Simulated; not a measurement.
**Ti$_{3}$Ag: what symmetry allows forces and stress to be**

```yaml
crystal:
  lattice:
    - [4.07475, 0.00000, -0.25122]
    - [0.00000, 4.05997, 0.00000]
    - [-0.23700, 0.00000, 3.75353]
  atoms:
    - { symbol: Ti, position: [0.98009, 0.50000, 0.50670] }
    - { symbol: Ti, position: [0.51127, 0.00000, 0.52134] }
    - { symbol: Ti, position: [0.54654, 0.50000, 0.99690] }
    - { symbol: Ag, position: [0.96210, 0.00000, 0.97505] }
```

These are results of DFT PBE, scalar-relativistic, plane waves, PAW, not measurements.

Settings: cutoff 420 eV, Γ-centred mesh 10×10×10 on the computed 4-atom cell, Gaussian smearing of 0.10 eV; no spin polarisation.

This distorted cell has space group Pm, with 2 operations.

Without a calculation: in which directions can each atom feel a force?

A force must be left unchanged by every operation that keeps its atom in place, so it lies in the space that those operations leave fixed. Atoms that the group maps onto each other feel forces of one size.
| atom | site symmetry | operations at the site | equivalent to atom | allowed force (Cartesian) |
| --- | --- | --- | --- | --- |
| Ti1 | m | 2 | 1 | in the plane normal to (0.00, 1.00, 0.00) |
| Ti2 | m | 2 | 2 | in the plane normal to (0.00, 1.00, 0.00) |
| Ti3 | m | 2 | 3 | in the plane normal to (0.00, 1.00, 0.00) |
| Ag4 | m | 2 | 4 | in the plane normal to (0.00, 1.00, 0.00) |

That leaves 8 independent force components of 12, tied by 2 conditions that the forces sum to zero, so 6 remain. A relaxation in this cell that keeps the symmetry moves the atoms in these directions alone.

And the stress tensor?

It must be invariant under the point group, which leaves 4 independent components: yz, xy vanish.

Do the computed values obey this?

Yes. Forces (eV/Å):
```
Ti1  1.616  0.000 -0.601
Ti2 -2.433  0.000 -2.118
Ti3 -2.323  0.000  0.584
Ag4  3.139  0.000  2.136
```

Stress (GPa, compression positive, xx yy zz yz xz xy): 20.60 20.12 22.15 0.00 9.59 0.00. The program imposes the same operations on density, forces and stress, so this confirms the analysis and is no independent test of the calculation.

Run time: the PBE single point behind this (4 atoms in its input) took 42 s on one thread (processor not recorded). The program was a development build.
